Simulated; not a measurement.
# BeTe (F-43m): relaxation of cell and ions from a Python script

What cell does BeTe (F-43m) relax to? The task is a relaxation of cell and ions, for BeTe (F-43m).

The COD entry's cell or inner coordinates are ideal or old and differ from later refinements, so a difference from it is no clean test against experiment.

Program: an electronic-structure code, driven from Python. Level of theory: DFT PBE, plane waves, PAW. These are calculated values, not measurements.

## Step 1: The structure

The structure is cubic, space group F-43m (No. 216). The conventional cell has a = 5.540 Å, b = 5.540 Å, c = 5.540 Å, α = 90.00°, β = 90.00°, γ = 90.00°. Be (site symmetry -43m) has 4 Te at 2.40 Å as nearest neighbours. Around Te (site symmetry -43m) lie 4 Be at 2.40 Å.

Input file bete.xyz:

```xyz
2
Lattice="0.0 2.77 2.77 2.77 0.0 2.77 2.77 2.77 0.0" Properties=species:S:1:pos:R:3 pbc="T T T"
Be    0.00000000    0.00000000    0.00000000
Te    1.38500000    1.38500000    1.38500000
```

## Step 2: The code

The input, vcrelax_bete.py:

```python
'''Cell relaxation of BeTe.'''

import dft as az
from ase import Atoms
from ase.data import atomic_numbers
from ase.neighborlist import neighbor_list
import matplotlib.pyplot as plt
import numpy as np
import spglib

def edges_and_angles(cell):
    cell = np.asarray(cell)
    a, b, c = np.linalg.norm(cell, axis=1)
    cosines = cell[1] @ cell[2] / (b * c), cell[0] @ cell[2] / (a * c), cell[0] @ cell[1] / (a * b)
    return (a, b, c, *np.degrees(np.arccos(cosines)))


def main() -> None:
    xtal = az.Crystal.from_extxyz('bete.xyz')

    # part of the cell is held
    job = (
        xtal.calculation()
        .functional('pbe')
        .kpoints(7)  # sampling of the Brillouin zone
        .occupations(az.OccupationsMethod.FIXED)
        .relax(force_tolerance=0.005, max_steps=40, fix_cell=['c/a', 'angles'], stress_tolerance=0.01)
    )
    steps = []


    def follow(event):
        if event['event'] != 'relax_step':
            return
        row = event['data']
        steps.append(row)
        print(f'step {row["step"]:3d}  E = {row["lagrangian_ev"]:.5f} eV  largest force component = {row["allowed_force_max_ev_ang"]:.4f} eV/A  P = {row["pressure_gpa"]:.3f} GPa')


    out = job.session().plan(threads=1).execute(on_event=follow)
    data = out.report

    first, last = steps[0], steps[-1]
    symbols = [site.symbol for site in out.lattice.sites]
    print(f'energy gained {first["lagrangian_ev"] - last["lagrangian_ev"]:.4f} eV in {len(steps) - 1} steps')
    for label, vectors in (('before', first['cell_ang']), ('after', out.lattice.cell_ang)):
        print(label, 'a b c (A) {:.4f} {:.4f} {:.4f}  angles {:.2f} {:.2f} {:.2f}'.format(*edges_and_angles(vectors)), f' V = {abs(np.linalg.det(vectors)):.3f} A^3')
    print('final stress xx yy zz (GPa, compression positive):', np.round(np.diag(data['stress_gpa']), 3) + 0.0)

    fig, (top, bottom) = plt.subplots(2, 1, sharex=True, figsize=(4.5, 4))
    top.plot([s['lagrangian_ev'] - last['lagrangian_ev'] for s in steps], 'o-')
    top.set_ylabel('E - E(final) (eV)')
    bottom.semilogy([max(s['allowed_force_max_ev_ang'], 1e-6) for s in steps], 's-')
    bottom.set(xlabel='step', ylabel='largest force (eV/A)')
    fig.tight_layout()
    fig.savefig('relax.png', dpi=100)

    final = Atoms(symbols, positions=last['positions_ang'], cell=out.lattice.cell_ang, pbc=True)
    i, j, d = neighbor_list('ijd', final, 4.5)
    print('neighbours within 1.2 times the shortest distance of each atom (A)')
    for atom in range(len(final)):
        near = [m for m in np.argsort(d) if i[m] == atom]
        shell = [m for m in near if d[m] < 1.2 * d[near[0]]]
        print(f'{symbols[atom]}{atom} ({len(shell)}):', ', '.join(f'{symbols[j[m]]} {d[m]:.3f}' for m in shell))

    fractions = [site.position_frac for site in out.lattice.sites]
    numbers = [atomic_numbers[s] for s in symbols]
    for tolerance in (1e-3, 1e-2, 1e-1):
        print(f'space group at {tolerance} A:', spglib.get_spacegroup((out.lattice.cell_ang, fractions, numbers), symprec=tolerance))

    energy = data['free_energy_ev']
    print('BeTe: {:.6f} eV = {:.6f} Ry = {:.6f} Ha'.format(energy, energy / 13.605693, energy / 27.211386))
    print('Fermi level {:.4f} eV, {} k-points, {} symmetry operations'.format(data['fermi_energy_ev'], data['n_kpoints'], data['n_symmetry_ops']))


if __name__ == '__main__':
    main()
```

## Step 3: What the engine is handed

The package turns the script's settings into the engine's input:

```yaml
crystal:
  lattice:
    - [0.0, 2.77, 2.77]
    - [2.77, 0.0, 2.77]
    - [2.77, 2.77, 0.0]
  atoms:
    - { symbol: Be, position: [0.0, 0.0, 0.0] }
    - { symbol: Te, position: [0.25, 0.25, 0.25] }
kpoints:
  mp_grid:
    grid: [7, 7, 7]
hamiltonian:
  xc: pbe
scf:
  occupations:
    method: fixed
relax:
  f_tol: 0.005
  max_steps: 40
  cell:
    stress_tol: 0.01
    fix: [c/a, angles]
```

## Step 4: The run

Launch:

```console
$ python vcrelax_bete.py
```

Q: Predict the main results. Wanted: free energy; moves of the relaxation; energy gained; last largest force component; relaxed conventional cell; space group at the end.

The runs gave:

```
                                         quantity                                                                      value
                                      free energy                                         -7073.4435 eV (-3536.7217 eV/atom)
                          moves of the relaxation                                                                          3
energy gained (ahead of the last change of basis)                                                              18.3 meV/atom
                     last largest force component                                                                0.0000 eV/Å
                        relaxed conventional cell  a = 5.664 Å, b = 5.664 Å, c = 5.664 Å, α = 90.00°, β = 90.00°, γ = 90.00°
                           space group at the end                                                                      F-43m
```

What this shows: Over 3 moves the cell grew by 6.9 % in volume, and the space group stayed F-43m. Forces vanish by symmetry, so the ions can't move, and the end may be a saddle. The zero of the levels is a convention of the potentials, so an absolute Fermi energy is no work function. Energies along a relaxation are free energies. Rows at an unchanged volume are solved on a plane-wave basis chosen afresh for that cell, so the energy jumps there and such rows are no steps of the walk. Edges and angles that the script prints are those of the cell as typed, here a primitive one. Of the deposited cell: the entry's cell lengths or inner coordinates differ somewhat from later room-temperature determinations.

**Sources of the measured values.**

The cubic cell edge of zincblende BeTe is given as 5.627 Å, an experimental value quoted from earlier work [1], and as 5.626 Å in reference works [2, 3], one of which places it at room temperature [3]. Either serves to check a calculated lattice constant, though not at the level of the last digit. A compiled Be–Te bond length of 2.41 Å [4] is an old value, about 0.03 Å shorter than the cell edge implies, and the cell edge is the better reference.

Two experimental values of the absolute gap, 2.7 and 2.8 eV, are quoted from earlier work [1]. The gap is identified as indirect, with the conduction band minimum at X, on the strength of a band-structure calculation [1]. A calculation without spin-orbit coupling places the valence band maximum too low, and so overestimates this gap by roughly 0.3 eV relative to one that includes it.

Angle-resolved photoemission on a 100 nm film grown by molecular beam epitaxy on GaAs(100), with a Te-rich (2×1) surface, gives two energies relative to the valence band maximum. A peak near −1 eV is assigned, with the help of calculated spectra, to the split-off band close to Γ [1]; it approximates the spin-orbit splitting there. A non-dispersive peak at −5.5 eV is attributed to a high density of states near X in the lower valence bands [1], and is better compared with a density of states than with a single band energy.

Sources

[1] "The band structure of BeTe - a combined experimental and theoretical study" (1997, arXiv:cond-mat/9712266)
[2] a printed reference work, on cubic zinc sulfide structure type and related compounds
[3] a printed reference work, on general properties of tetrahedral semiconductors
[4] a printed reference work, on covalent radii and interatomic distances in crystals

Run times: of two timed runs behind this (inputs of 2 atoms), the shorter took 21 s of wall time and the longer 23 s, on one thread of Arm Neoverse V2. The hosts were shared, so the times are rough. The program was a development build.
